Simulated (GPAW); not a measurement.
# V: relaxation of cell and atoms with PBEsol

Crystal: V.

```xyz
1
Lattice="-1.5144 1.5144 1.5144 1.5144 -1.5144 1.5144 1.5144 1.5144 -1.5144" Properties=species:S:1:pos:R:3 pbc="T T T"
V     0.0000    0.0000    0.0000
```

```
Program             : GPAW 26.7.0
Task                : relaxation of cell and atoms
Functional          : PBEsol
Potentials or basis : PAW data sets generated in the run's folder for this functional
Cutoff              : 600 eV
Basis               : pw
k mesh              : 12 × 12 × 12
Occupations         : fermi-dirac, width 0.05 eV
Spin                : collinear spin, ferromagnetic start
Starting moments    : [2.0] μB
Target pressure     : 5 GPa
Maxiter             : 150
Optimizer           : BFGS
Fmax                : 0.02 eV/Å
Max steps           : 60
Target pressure     : 5 GPa
Convergence         : density=1e-05 forces=0.0001
```

```
Relaxed volume                                         : 12.73 Å³/atom
Relaxed cell                                           : a = 2.548 Å, b = 2.548 Å, c = 2.548 Å, α = 109.47°, β = 109.47°, γ = 109.47°
Space group after relaxing (to 0.05 Å)                 : Im-3m (No. 229)
Energy change on relaxing (the enthalpy is what falls) : -24.6 meV/atom
Ionic steps                                            : 4
Pressure after relaxing                                : 5.0 GPa
Band gap on the k mesh                                 : none (metal or under the smearing width)
Net moment                                             : 0.00 μB per cell
```

Step by step:
| step | energy change (eV) | largest force (eV/Å) | pressure (GPa) | volume (Å³) |
| --- | --- | --- | --- | --- |
| 1 | 0.0000 | 0.0000 | -10.72 | 13.89 |
| 2 | -0.0293 | 0.0000 | -0.76 | 13.10 |
| 3 | -0.0239 | 0.0000 | 5.38 | 12.70 |
| 4 | -0.0246 | 0.0000 | 4.99 | 12.73 |

Final structure:
```
V
1.0
    -1.47084    1.47084    1.47084
     1.47084   -1.47084    1.47084
     1.47084    1.47084   -1.47084
V
1
Direct
  0.00000 0.00000 0.00000
```

Levels at points of the mesh, in eV from the Fermi level:
Spin up:
| k point | band 3 | band 4 | band 5 | band 6 | band 7 | band 8 | band 9 | band 10 |
| --- | --- | --- | --- | --- | --- | --- | --- | --- |
| (0.00, 0.00, 0.00) | -36.73 | -36.73 | -6.68 | 0.44 | 0.44 | 0.44 | 2.57 | 2.57 |
| (0.50, 0.50, 0.00) | -37.07 | -36.74 | -3.33 | -1.22 | 1.85 | 2.60 | 2.97 | 4.49 |
| (0.50, 0.50, 0.50) | -37.46 | -37.46 | -3.23 | -3.23 | 4.05 | 4.05 | 4.05 | 10.75 |
Spin down:
| k point | band 4 | band 5 | band 6 | band 7 | band 8 | band 9 |
| --- | --- | --- | --- | --- | --- | --- |
| (0.00, 0.00, 0.00) | -36.73 | -6.68 | 0.44 | 0.44 | 0.44 | 2.57 |
| (0.50, 0.50, 0.00) | -36.74 | -3.33 | -1.22 | 1.85 | 2.60 | 2.97 |
| (0.50, 0.50, 0.50) | -37.46 | -3.23 | -3.23 | 4.05 | 4.05 | 4.05 |

It took 80 s on 1 thread of AMD EPYC 7R43 64-Core Processor (Zen 3), with other jobs on the host, peak memory 0.18 GiB.

Caveat: each step starts from the last one's moments, so a moment once lost doesn't come back; the real-space grid changes only in steps as the cell moves.
